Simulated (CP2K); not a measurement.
## PtS under changes of volume

One of the cells (18.672 Å³/atom); the others are scaled copies at fixed shape and fractional positions:

```
Pt S
1.0
     3.49446    0.00000    0.00000
     0.00000    3.49446    0.00000
     0.00000    0.00000    6.11629
Pt S
2 2
Direct
  0.00000 0.50000 0.00000
  0.50000 0.00000 0.50000
  0.00000 0.00000 0.25000
  0.00000 0.00000 0.75000
```

The cell comes from a database or a generator and needn't be the stable form of this composition.

* Program: CP2K 2026.2
* Functional: PBEsol
* Potentials or basis: POTENTIAL_UZH Pt GTH-PBE-q18, S GTH-PBE-q6; TZVP-MOLOPT-PBE-GTH basis
* Density cutoff: 6123 eV
* k mesh: 8 × 8 × 5
* Occupations: fermi-dirac, width 0.05 eV
* Spin: no spin polarisation

```tsv
volume (Å³/atom)	energy over the lowest point (meV/atom)	pressure (GPa)	gap on the mesh (eV)
17.552	26.48	9.6	0.54
17.925	9.00	5.5	0.43
18.298	?	?	?
18.672	0.00	-1.3	0.24
19.045	6.54	-4.2	0.16
19.419	19.30	-6.7	none
19.792	37.57	-8.9	none
```

Task: What does the run at 18.298 Å³/atom give?

Result: Energy over the lowest point 0.51 meV/atom; pressure 1.9 GPa; gap on the mesh 0.33 eV.

Worked out: A Birch-Murnaghan fit of order 3 (a polynomial in V^(-2/3)) to the other rows has its minimum at 18.51 Å³/atom with B0 = V·E''(V) = 158 GPa and B' = 5.1 at fixed shape and positions, which overstates the stiffness. It gives 0.52 meV/atom at 18.298 Å³/atom, against the run's 0.51, and -dE/dV = 1.9 GPa, against 1.9.

Energies are extrapolated to zero smearing.

Caveats: the potentials were made for another functional, which shifts forces and pressure; the basis of atomic orbitals isn't converged, which shifts pressures, moduli and gaps; spin-orbit coupling is left out, which moves the levels of the heavy elements (some runs); an odd mesh through Γ misses points on the zone boundary, where band edges often lie (some runs).

A gap of «none» marks a metal or a gap under the smearing width.

Timing: 7 timed runs behind this (PBEsol single point; inputs of 4 atoms) needed 16 to 24 s of wall time each (median 20 s), on 4 MPI ranks of Arm Neoverse V2. Launch command: `OMP_NUM_THREADS=1 mpirun -n 4 cp2k.psmp -i pts_eos.inp -o pts_eos.out`. The hosts were shared, so the times are rough.
